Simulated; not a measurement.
## LaPtGe

Method: r²SCAN, scalar-relativistic; no spin polarisation; PAW, 500 eV, 10×10×10 k-mesh, Gaussian smearing of 0.05 eV. The datasets are the program's generated set soft_2.

```yaml
crystal:
  lattice:
    - [-2.14596, 2.14596, 7.51466]
    - [2.14596, -2.14596, 7.51466]
    - [2.14596, 2.14596, -7.51466]
  atoms:
    - { symbol: Ge, position: [0.66926, 0.16926, 0.50000] }
    - { symbol: Ge, position: [0.91926, 0.91926, 0.00000] }
    - { symbol: La, position: [0.24913, 0.74913, 0.50000] }
    - { symbol: La, position: [0.49913, 0.49913, 0.00000] }
    - { symbol: Pt, position: [0.83561, 0.33561, 0.50000] }
    - { symbol: Pt, position: [0.08561, 0.08561, 0.00000] }
```

The chain of runs began from a structure of the Materials Project database, expanded in volume; all values here are this work's own. Such entries can be computed or ordered models and not known phases.

Cell and atoms are those of this level's equilibrium.

The cell has space group I4_1md (read at 0.01 Å). In it the stress is -0.01, -0.01, 0.05, 0.00, 0.00, 0.00 GPa and the largest force component 0.005 eV/Å. Each change below starts from this cell, without further relaxation. Stress is in GPa, positive in compression, in the order xx, yy, zz, yz, xz, xy; energies are counted from the cell above and are free energies with the smearing's entropy, which match forces and stress in a metal.

**Question.** One atom was moved along a Cartesian axis, and these forces appeared. Which atom, and about how far?
```
atom  Fx (eV/Å)     Fy      Fz
 Ge1      0.000  0.000   0.143
 Ge2      0.000  0.000   0.008
 La3      0.000  0.000   0.129
 La4      0.000  0.000  -0.358
 Pt5      0.000  0.000   0.093
 Pt6      0.000  0.000  -0.015
```

**Answer.** Atom 4 (La) is moved by 0.08 Å along z; the energy changes by 14.2 meV per cell.

**Question.** A single strain component, atoms carried along, gave the stress 0.03, 0.09, 0.10, -1.16, 0.00, 0.00. Which component, and about how large?

**Answer.** An engineering strain of 3 % in yz; the energy changes by 15.0 meV per cell.

For elements this heavy, spin–orbit coupling would shift levels and gaps; it isn't included here.

Time and hardware: 3 timed runs behind this (r2SCAN single point; inputs of 6 atoms) needed 92 s to 3.2 min of wall time each, on 4 threads of AMD EPYC 7R43 (Zen 3). Launch command: `dft run input.yaml --threads 4 --pin off --max-ram 7168MiB --backend cpu --events-out ev --progress --plain --runs-dir out`. The hosts were shared with other jobs. The program was a development build.
